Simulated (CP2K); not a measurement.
Crystal: CuF2.

```
Cu F
1.0
     6.52466    0.00000    0.00000
     4.38910    4.82773    0.00000
    -5.45688   -2.41386    2.63949
Cu F
1 2
Direct
  0.00000 0.00000 0.00000
  0.00000 0.50000 0.50000
  0.50000 0.00000 0.50000
```

The cell comes from a database or a generator and needn't be the stable form of this composition.

* Program: CP2K 2026.2
* Task: single point
* Functional: PBEsol
* Potentials or basis: POTENTIAL_UZH Cu GTH-PBE-q11, F GTH-PBE-q7; TZVP-MOLOPT-PBE-GTH basis
* Density cutoff: 10204 eV
* k mesh: 10 × 10 × 10
* Occupations: fermi-dirac, width 0.05 eV
* Spin: no spin polarisation

On this cell: pressure -0.2 GPa; largest force under 0.003 eV/Å; band gap on the k mesh none (metal or under the smearing width).

The same run follows on a disturbed copy (atoms moved at random, drawn with an rms of 0.05 Å):

```
Cu F
1.0
     6.52466    0.00000    0.00000
     4.38910    4.82773    0.00000
    -5.45688   -2.41386    2.63949
Cu F
1 2
Direct
  0.00268 0.98739 0.99754
  0.00630 0.50258 0.51289
  0.49608 0.99129 0.48523
```

Task: What does the disturbed cell give?

Result: The energy (extrapolated to zero smearing) moves by +16.8 meV/atom; pressure 0.1 GPa; largest force 1.267 eV/Å; band gap on the k mesh none (metal or under the smearing width).

Forces in eV/Å, atoms in the order of the input:
```
Cu  -0.458  1.176  0.114
F    0.272 -0.635 -0.830
F    0.126 -0.567  0.717
```

Stress tensor (GPa, compression positive):
```
 0.07 -0.15  0.00
-0.15  0.09  0.11
 0.00  0.11  0.26
```

Caveats: the potentials were made for another functional, which shifts forces and pressure; the basis of atomic orbitals isn't converged, which shifts pressures, moduli and gaps; an odd number of electrons without spin polarisation forces a metal; a magnetic or distorted state may lie lower; the run has no spin polarisation; semilocal functionals often make such compounds metallic where correlation or magnetic order opens a gap, which also shifts bond lengths.

Time and hardware: of two timed runs behind this (PBEsol single point; inputs of 3 atoms), the shorter took 1.7 min of wall time and the longer 2.6 min, on one thread of Arm Neoverse V2. Launch command: `OMP_NUM_THREADS=1 cp2k.psmp -i cuf2_scf.inp -o cuf2_scf.out`. The hosts were shared, so the times are rough.
